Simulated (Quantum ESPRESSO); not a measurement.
The system is BAs.

```xyz
2
Lattice="-0.0338 2.4096 2.2991 2.4063 -0.0080 2.2734 2.4423 2.4199 -0.0440" Properties=species:S:1:pos:R:3 pbc="T T T"
As    3.6111    3.6161    3.3963
B     0.0000    0.0000    0.0000
```

The cell isn't the ideal one: cell strained at random at fixed volume.

- Program: Quantum ESPRESSO 7.5
- Task: phonons
- Functional: LDA
- Potentials or basis: GBRV 1.5 LDA
- Cutoff: 612 eV
- Density cutoff: 4898 eV
- k mesh: 4 × 4 × 4, shifted
- Occupations: fermi-dirac, width 0.05 eV
- Spin: collinear spin, ferromagnetic start
- Starting moments: [0.5, 0.0] μB
- Form of the LDA correlation: PZ81
- Mixing beta: 0.3
- Most SCF iterations: 120
- SCF threshold: 4e-10 Ry

The first run showed a gap, so the response started from a second, tighter run with fixed occupations.

At N the frequencies are 187 195 314 615 636 729 cm⁻¹, at a pressure of -2.6 GPa.

**Question.** How do the modes respond when the cell is scaled evenly, at fixed shape?

**Answer.** The highest mode has a Grüneisen parameter of 1.03. 1 of the listed modes soften on compression, the most with -0.11. Real pressure also changes the shape of this cell, most of all in layered crystals, so these aren't the shifts under hydrostatic load.

Frequencies at 99 % and 101 % of the volume (pressures -1.3 and -4.0 GPa), ions relaxed:
| mode | 99 % (cm⁻¹) | 101 % (cm⁻¹) | Grüneisen parameter |
| --- | --- | --- | --- |
| 1 | 186.5 | 186.9 | -0.11 |
| 2 | 195.3 | 194.9 | 0.12 |
| 3 | 317.4 | 311.1 | 1.01 |
| 4 | 625.2 | 606.5 | 1.51 |
| 5 | 646.7 | 628.2 | 1.45 |
| 6 | 731.7 | 716.7 | 1.03 |

Modes are matched by their order; those that don't vary smoothly over the three volumes are left out.

Caveat: the k mesh is coarse (spacing up to 0.57 Å⁻¹), so the values aren't converged; the atoms weren't relaxed first, which shifts the frequencies.

Cost: the LDA phonon run behind this took 7.3 min (wall time) on one thread of AMD EPYC 7R43 (Zen 3). The host was shared, so the time is rough.
